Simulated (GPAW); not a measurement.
# BeSe (F-43m) in GPAW: single point with PBE

Aim: the single point of BeSe with PBE.

All numbers are computed with GPAW 26.7.0; they aren't measurements. Logs are shortened: lines on timing, memory, paths and dates and some standing lists are left out, and cuts for length are marked. The log counts tension as positive stress, the text compression.

## (1) The structure

Symmetry: F-43m, No. 216, cubic system. The conventional cell has a = 5.070 Å, b = 5.070 Å, c = 5.070 Å, α = 90.00°, β = 90.00°, γ = 90.00°. Se (site symmetry -43m) has 4 Be at 2.20 Å as nearest neighbours. Around Be (site symmetry -43m) lie 4 Se at 2.20 Å.

## (2) Single point, PBE

Contents of run.py:

```python
from ase import Atoms
from ase.dft.bandgap import bandgap
from ase.io import write
from ase.units import GPa
from gpaw import GPAW, PW

atoms = Atoms(['Se', 'Be'],
              cell=[[0.0, 2.535, 2.535],
                    [2.535, 0.0, 2.535],
                    [2.535, 2.535, 0.0]],
              scaled_positions=[[0.75, 0.75, 0.75],
                                [0.0, 0.0, 0.0]],
              pbc=True)

calc = GPAW(mode=PW(600),
            xc='PBE',
            kpts={'size': (7, 7, 7), 'gamma': True},
            occupations={'name': 'fermi-dirac', 'width': 0.05},
            nbands=11,
            maxiter=120,
            txt='gpaw.txt')
atoms.calc = calc
energy = atoms.get_potential_energy()
forces = atoms.get_forces()
stress = atoms.get_stress()
calc.write('gs.gpw')
write('result.traj', atoms)
print(f'Energy: {energy:.6f} eV')
print('Forces (eV/A):')
print(forces.round(4))
print('Stress (GPa):', (stress / GPa).round(3))
print('Fermi level:', round(calc.get_fermi_level(), 4), 'eV')
print(f'Gap: {bandgap(calc)[0]:.4f} eV, direct: {bandgap(calc, direct=True)[0]:.4f} eV')
```

Potentials or basis: GPAW PAW data sets (gpaw-data 1.2.1), pw.

Launch:

```console
$ OMP_NUM_THREADS=1 python run.py
```

gpaw.txt:

```text
__  _  _
 | _ |_)|_||  |
 |__||  | ||/\| - 26.7.0

Input parameters:
  mode=PW(ecut=600.0),
  kpts=MonkhorstPack(size=(7, 7, 7), gamma=True),
  maxiter=120,
  nbands=11,
  occupations=Occupations(name='fermi-dirac', width=0.05),
  xc=XC(name='PBE')

Diagonalizing LCAO Hamiltonian
Converting LCAO to pw mode

                   Se

       Be

Atoms  # Å, Bohr magnetons
|   | symbol |        x |        y |        z |    initial magnetic moments |
|---|--------|----------|----------|----------|-----------------------------|
| 0 |     Se | 3.802500 | 3.802500 | 3.802500 | ( 0.0000,  0.0000,  0.0000) |
| 1 |     Be | 0.000000 | 0.000000 | 0.000000 | ( 0.0000,  0.0000,  0.0000) |

Unit cell  # Å
| periodic |        x |        y |        z |  lengths |    angles |
|----------|----------|----------|----------|----------|-----------|
|      yes | 0.000000 | 2.535000 | 2.535000 | 3.585031 | 60.000000 |
|      yes | 2.535000 | 0.000000 | 2.535000 | 3.585031 | 60.000000 |
|      yes | 2.535000 | 2.535000 | 0.000000 | 3.585031 | 60.000000 |

Number of symmetries: 24
Symmetry operations  # r_c * U_cc + t_c -> r_c
|    | kind |            matrix            |
|----|------|------------------------------|
|  0 |  E   |  1, 0, 0,  0, 1, 0,  0, 0, 1 |
|  1 |  σ   |  1, 0, 0,  0, 0, 1,  0, 1, 0 |
|  2 |  σ   |  1, 0,-1,  0, 1,-1,  0, 0,-1 |
|  3 |  C3  |  1, 0,-1,  0, 0,-1,  0, 1,-1 |
|  4 |  C3  |  1,-1, 0,  0,-1, 1,  0,-1, 0 |
|  5 |  σ   |  1,-1, 0,  0,-1, 0,  0,-1, 1 |
|  6 |  σ   |  0, 1, 0,  1, 0, 0,  0, 0, 1 |
|  7 |  C3  |  0, 1, 0,  0, 0, 1,  1, 0, 0 |
|  8 |  C2  |  0, 1,-1,  1, 0,-1,  0, 0,-1 |
|  9 |  S4  |  0, 1,-1,  0, 0,-1,  1, 0,-1 |
| 10 |  C3  |  0, 0, 1,  1, 0, 0,  0, 1, 0 |
| 11 |  σ   |  0, 0, 1,  0, 1, 0,  1, 0, 0 |
| 12 |  S4  |  0, 0,-1,  1, 0,-1,  0, 1,-1 |
| 13 |  C3  |  0, 0,-1,  0, 1,-1,  1, 0,-1 |
| 14 |  S4  |  0,-1, 1,  1,-1, 0,  0,-1, 0 |
| 15 |  C2  |  0,-1, 1,  0,-1, 0,  1,-1, 0 |
| 16 |  C3  |  0,-1, 0,  1,-1, 0,  0,-1, 1 |
| 17 |  S4  |  0,-1, 0,  0,-1, 1,  1,-1, 0 |
| 18 |  S4  | -1, 1, 0, -1, 0, 1, -1, 0, 0 |
| 19 |  C3  | -1, 1, 0, -1, 0, 0, -1, 0, 1 |
| 20 |  C3  | -1, 0, 1, -1, 1, 0, -1, 0, 0 |
| 21 |  S4  | -1, 0, 1, -1, 0, 0, -1, 1, 0 |
| 22 |  σ   | -1, 0, 0, -1, 1, 0, -1, 0, 1 |
| 23 |  C2  | -1, 0, 0, -1, 0, 1, -1, 1, 0 |

BZ-sampling:
  Number of BZ points: 343
  Number of IBZ points: 20

  Monkhorst-Pack size: [7, 7, 7]
  Monkhorst-Pack shift: [0, 0, 0]

K-points  # in reciprocal-cell coordinates
|     |                                coordinates |     weight |
|-----|--------------------------------------------|------------|
|   0 | (  0.00000000,   0.00000000,   0.00000000) | 0.00291545 |
|   1 | (  0.14285714,   0.14285714,   0.00000000) | 0.01749271 |
|   2 | (  0.14285714,   0.14285714,   0.14285714) | 0.02332362 |
|   3 | (  0.28571429,   0.14285714,   0.14285714) | 0.03498542 |
|   4 | (  0.28571429,   0.28571429,   0.00000000) | 0.01749271 |
|   5 | (  0.28571429,   0.28571429,   0.14285714) | 0.06997085 |
|   6 | (  0.28571429,   0.28571429,   0.28571429) | 0.02332362 |
|   7 | (  0.42857143,  -0.28571429,  -0.28571429) | 0.03498542 |
|   8 | (  0.42857143,   0.28571429,  -0.42857143) | 0.13994169 |
|   9 | (  0.42857143,   0.28571429,  -0.28571429) | 0.06997085 |
| ... |                                            |            |
|  19 | (  0.42857143,   0.42857143,   0.42857143) | 0.02332362 |

Plane wave coefficients: 1096
Cutoff: 600.0 eV

Spin-components: 1 (collinear spins)
Bands:           11
Projectors:      8
Spin-degeneracy: 2
Datatype:        complex128

Parallelization:
  kpt:    1
  domain: 1
  band:   1

Density:
  Valence electrons: 8.0
  Components: 1
  Grid points: [21 21 21]
  Charge: 0.0  # |e|

Potential:
  Grid points: [21 21 21]

species:
  Se:
    name:    Selenium
    Z:       34.0
    valence: 6
    core:    28
    charge:  0.0  # [|e|]
    compensation charges:
      type: gauss
      rc: 0.27  # [Å]
      lmax: 2
    cutoffs:
      filter: 1.77  # [Å]
      core: 2.67  # [Å]
    projectors
    | kind |    occ | energy [eV] | rcut [Å] |
    |------|--------|-------------|----------|
    |   4s |  2.000 |     -17.277 |    0.847 |
    |   4p |  4.000 |      -6.512 |    1.005 |
    |    s |        |       9.935 |    0.847 |
    |    p |        |      20.699 |    1.005 |
    |    d |        |       0.000 |    0.847 |

    Using partial waves for Se as LCAO basis

  Be:
    name:    Beryllium
    Z:       4.0
    valence: 2
    core:    2
    charge:  0.0  # [|e|]
    compensation charges:
      type: gauss
      rc: 0.25  # [Å]
      lmax: 2
    cutoffs:
      filter: 1.42  # [Å]
      core: 1.77  # [Å]
    projectors
    | kind |    occ | energy [eV] | rcut [Å] |
    |------|--------|-------------|----------|
    |   2s |  2.000 |      -5.610 |    0.794 |
    |   2p |  0.000 |      -2.018 |    0.794 |
    |    s |        |      21.602 |    0.794 |

    Using partial waves for Be as LCAO basis

Reference energy: -66501.717104  # eV

eigensolver:
  PPCG
  Converge bands: occupied
  niter=2

density mixing:
  MSR1-Mixer
  Pratt-step length: 0.05
  Maximum mixing coefficient: 0.75
  Old densities: 10
  SVD Regularization: 0.005
  Good broyden scale: 1.0
  Trust region scale: 1.0
  Backstep threshold: 4.0
  History deletion threshold: 6.0
  Fourier metric: weight=20.0, sigma=0.015

occupation numbers:
  Fermi-Dirac:
    width: 0.0500  # eV

poisson solver:
  ecut: 4800.0  # eV

xc functional:
  name: PBE with 2 nearest neighbor stencil

convergence criteria:
- Maximum [total energy] change in last 3 cyles: 0.0005 eV / valence electron
- Maximum integral of absolute [dens]ity change: 0.0001 electrons / valence electron
- Maximum integral of absolute [eigenst]ate change: 4e-08 eV^2 / valence electron
maximum number of iterations: 120

SCF iterations
|iter     | |      energy | eigst |  dens |
|---------|-|-------------|-------|-------|
|iter:   1| |   -8.853218 | -0.26 |       |
|iter:   2| |   -8.839799 | -2.56 | -0.95 |
|iter:   3| |   -8.746491 | -2.26 | -0.98 |
|iter:   4| |   -8.747054 | -3.13 | -1.56 |
|iter:   5| |   -8.747293c| -4.72 | -2.21 |
|iter:   6| |   -8.747295c| -6.37 | -3.56 |
|iter:   7| |   -8.747295c| -7.60c| -4.03c|

Converged in 7 steps
Energy contributions relative to reference atoms: (reference = -66501.717104)

Energy contributions:
  Kinetic:          17.471276
  Coulomb:         -15.484563
  Zero:             -0.067076
  External:          0.000000
  Xc:              -10.666933
  Entropy:          -0.000000
  Spinorbit:         0.000000
  ----------------------------
  Free energy:      -8.747295
  Extrapolated:     -8.747295

dipole moment: (-1.242668, -1.242668, -1.242668)  # |e|*Ang

Fermi level: 6.786
Eigenvalues  # (at kpt = [0.000, 0.000, 0.000])
| band index |      eig [eV] | occ [0-2] |
|------------|---------------|-----------|
|          0 |        -8.692 |     2.000 |
|          1 |         5.399 |     2.000 |
|          2 |         5.399 |     2.000 |
|          3 |         5.399 |     2.000 |
|          4 |        10.098 |     0.000 |
|          5 |        10.406 |     0.000 |
|          6 |        10.406 |     0.000 |
|          7 |        10.406 |     0.000 |
|          8 |        17.709 |     0.000 |
|          9 |        18.117 |     0.000 |
|         10 |        18.124 |     0.000 |

Gap: 2.662 eV
Transition (v -> c):
  (s=0, k=0, n=3, [0.00, 0.00, 0.00]) -> (s=0, k=16, n=4, [0.43, 0.43, 0.00])
Direct/indirect transitions are different
Direct gap: 4.700 eV
Transition at: (s=0, k=0, n=3, [0.00, 0.00, 0.00])

Forces  # eV/Ang
|        x |       y |       z |
|----------|---------|---------|
|  0.00000 | 0.00000 | 0.00000 |  # Se   0
| -0.00000 | 0.00000 | 0.00000 |  # Be   1

Stress tensor  # eV/Ang^3
|         x |         y |         z |
|-----------|-----------|-----------|
| -0.037099 | -0.000000 | -0.000000 |
| -0.000000 | -0.037099 |  0.000000 |
| -0.000000 |  0.000000 | -0.037099 |

# Writing to gs.gpw (mode='')
```

It took 5.6 s on 1 thread of Intel Xeon 6975P-C (Granite Rapids), shared host; peak memory 0.13 GiB.

Results:

```yaml
Free_energy: -8.7473 eV
Pressure: 5.9 GPa
Band_gap_on_the_k_mesh: 2.66 eV, indirect (least direct gap 4.70 eV)
```

Caveat: the cutoff is short for stress and forces, so pressures can be off by a GPa or more; an odd mesh through Γ misses points on the zone boundary, where band edges often lie.
